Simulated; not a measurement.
Runs of the program on HfS2. It takes space group P-3m1 (No. 164, trigonal). Conventional cell: a = 3.640 Å, b = 3.640 Å, c = 6.056 Å, α = 90.00°, β = 90.00°, γ = 120.00°. Hf (site symmetry -3m) has 6 S at 2.54 Å as nearest neighbours. S (site symmetry 3m) is surrounded by 3 Hf at 2.54 Å. The cell is a database's computed one.

| task | level | potentials or basis | spin | U | fixed moment (μB) | cell | k mesh | cutoff (eV) | smearing | search for lower states | start of the occupations | double counting | hubbard projectors | basis error allowed | other keys | gap on the mesh (eV) | pressure (GPa) | largest force (eV/Å) |
| --- | --- | --- | --- | --- | --- | --- | --- | --- | --- | --- | --- | --- | --- | --- | --- | --- | --- | --- |
| relaxation of the atoms | Slater exchange only | all-electron LAPW, point nuclei | off | - | - | atoms relaxed from: cell strained at random at fixed volume | 6 × 6 × 4 | - | fermi-dirac 0.15 eV | - | - | - | - | 0.001 eV/atom | - | - | -0.2 | - |
| density of states | PBE-PBEsol | all-electron LAPW, scalar-relativistic | off | - | - | volume scaled by 0.92 | - | 273 | fixed | - | - | - | - | 0.001 eV/atom | - | 1.09 | 12.2 | 1.41 |
| relaxation of the atoms | RPBE-LYP | all-electron LAPW, point nuclei | off | - | - | atoms relaxed from: atoms moved at random | 6 × 6 × 4 | - | fermi-dirac 0.05 eV | - | - | - | - | 0.001 eV/atom | scf.occupations.method = fermi_dirac; scf.occupations.width = 0.05 | 1.18 | 5.5 | - |
| density of states | PBE-PBEsol | all-electron LAPW, scalar-relativistic | collinear, program default start, total moment locked | - | 0.0 | as given | - | 299 | fermi-dirac 0.1 eV | off | - | - | - | 0.00025 eV/atom | hamiltonian.pseudopotentials.lapw.basis_error = 0.00025 | - | - | (c) |
| relaxation of cell and atoms | LDA+U | all-electron LAPW, scalar-relativistic | non-collinear, ferromagnetic start | Hf d U = 7 eV | - | relaxed from: volume scaled by 0.8 | 6 × 6 × 4 | - | gaussian 0.1 eV | - | auto | fll | atomic | 0.001 eV/atom | - | 1.62 | 0.0 | - |
| density of states | LDA | all-electron LAPW, relativistic spinors | SOC, no magnetisation | - | - | cell strained at random at fixed volume | 6 × 6 × 4 | 285 | fixed | - | - | - | - | 0.0005 eV/atom | - | 0.91 | -3.8 | 0.43 |
| projected density of states | r2SCAN+D3(BJ)+U | all-electron LAPW, scalar-relativistic | off | Hf d U = 5 eV | - | as given | 8 × 8 × 5 | 255 | tetrahedron | - | auto | fll | atomic | 0.001 eV/atom | - | 2.12 | 2.4 | 0.20 |
| atomic charges | RPBE+U | all-electron LAPW, point nuclei | off | Hf d U = 1 eV | - | volume scaled by 0.92 | 8 × 8 × 5 | 273 | fixed | - | auto | fll | ortho-atomic | 0.001 eV/atom | - | 1.29 | (a) | (b) |

**Question.** Fill in the values left out.

**Answer.** (a) 15.2; (b) 1.55; (c) 0.26.

Caveats: spin-orbit coupling is left out, which moves the levels of the heavy elements (some runs); U is the effective U less J, on atomic orbitals that reach past the spheres (some runs); the total moment is fixed, so each spin has its own Fermi level (some runs); the starting moments weren't kept (some runs); the program warned that the printed levels may be off, so bands, gaps and densities of states are rough (some runs); with tetrahedron occupations forces and stress needn't match the slope of the energy (some runs); the dispersion damping was fitted for another functional or another form of the correction (some runs).

A k mesh can miss the band edges, and rows without SOC leave out spin-orbit coupling on Hf.

The runs don't all hold the same shells in valence.

Runs at the PBE level aren't shown here.

Timing: 8 timed runs behind this (inputs of 3 atoms) took 14 s to 7.5 min of wall time each (median 50 s), on 2 threads of Arm Neoverse V1 or Arm Neoverse V2. Of these: RPBE-LYP relaxation, 3.7 min; LDA+U cell relaxation, 7.5 min. Launch command: `dft run input.yaml --threads 2 --pin off --max-ram 6144MiB --backend cpu --events-out ev --progress --plain --runs-dir out`. The times give a sense of scale, and aren't a controlled comparison. The hosts were shared with other jobs. The program was a development build.
